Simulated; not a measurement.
F interstitial in LaScSi, calculated

Computed with a plane-wave PAW code (scalar-relativistic, PAW set soft_2): r2SCAN, no spin polarisation, 500 eV cutoff, k-mesh 3×3×3.

The relaxed host crystal (no gap at this level of theory):

```yaml
crystal:
  lattice:
    - [-2.17726, 2.17726, 8.07346]
    - [2.17726, -2.17726, 8.07346]
    - [2.17726, 2.17726, -8.07346]
  atoms:
    - { symbol: La, position: [0.32329, 0.32329, 0.00000] }
    - { symbol: La, position: [0.67671, 0.67671, 0.00000] }
    - { symbol: Sc, position: [0.50000, 0.00000, 0.50000] }
    - { symbol: Sc, position: [0.00000, 0.50000, 0.50000] }
    - { symbol: Si, position: [0.11750, 0.11750, 0.00000] }
    - { symbol: Si, position: [0.88250, 0.88250, 0.00000] }
```

Supercell of 30 atoms, rows of the matrix [[2,-1,1],[-1,-2,-3],[0,2,1]] times the cell vectors; F interstitial at (0.167, 0.778, 0.389) in fractions of the cell above. Atoms are relaxed at the host's cell, from a start shaken by 0.05 Å near the defect.

Nearest atoms to the added F: relaxed La 2.47 Å, La 2.47 Å, La 2.47 Å, La 2.47 Å.

```csv
charge,gap of the cell on the mesh (eV)
0,0.00
```

Formation energy of the neutral defect: -5.37 eV, taking atoms from and to the elements' standard states (no corrections for gases), so it belongs to those chemical potentials alone.

A negative value doesn't mean that the atoms enter by themselves: with the elements as reservoirs, compounds of them would form first.

Relaxed cell at charge 0:

```
LaScSi F_i charge 0
1.0
    -4.3545    8.7090    0.0000
    -8.7090   -4.3545    0.0000
     6.5318   -2.1773    8.0735
La Sc Si F
10 10 10 1
Direct
  0.3224 0.3241 0.6517
  0.1267 0.9285 0.6516
  0.9238 0.5240 0.6482
  0.7202 0.1220 0.6429
  0.5218 0.7251 0.6482
  0.6769 0.6792 0.3554
  0.4758 0.2771 0.3554
  0.2725 0.8787 0.3520
  0.0789 0.4807 0.3606
  0.8768 0.0743 0.3519
  0.8049 0.1019 0.0038
  0.6000 0.6982 0.0021
  0.4027 0.3045 0.0081
  0.1994 0.9048 0.0019
  0.9965 0.5030 0.0041
  0.0990 0.2046 0.9996
  0.8965 0.7983 0.9956
  0.6980 0.3961 0.9996
  0.5028 0.0015 0.0015
  0.2961 0.6010 0.0016
  0.5163 0.9181 0.2352
  0.3176 0.5209 0.2393
  0.1187 0.1238 0.2288
  0.9075 0.7059 0.2289
  0.7190 0.3193 0.2392
  0.2829 0.6846 0.7683
  0.0771 0.2935 0.7748
  0.8816 0.8834 0.7643
  0.6802 0.4819 0.7644
  0.4950 0.0822 0.7747
  0.1495 0.0514 0.5018
```

Caveats: small supercell, so energies and levels can be off by tenths of an eV; one random start near the defect, so other minima are possible.

Wall time of the runs, where recorded: r2SCAN single point (30 atoms), 9.1 s; r2SCAN cell relaxation (6 atoms), 23 s; r2SCAN relaxation (31 atoms), 3.2 min. They ran on 8 threads of AMD EPYC 9R45 (Zen 5). Launch command: `dft run input.yaml --threads 8 --pin off --max-ram 14336MiB --backend cpu --events-out ev --progress --plain --runs-dir out`. Each time covers all that its run computed. The machines were shared, and the program was a development build.
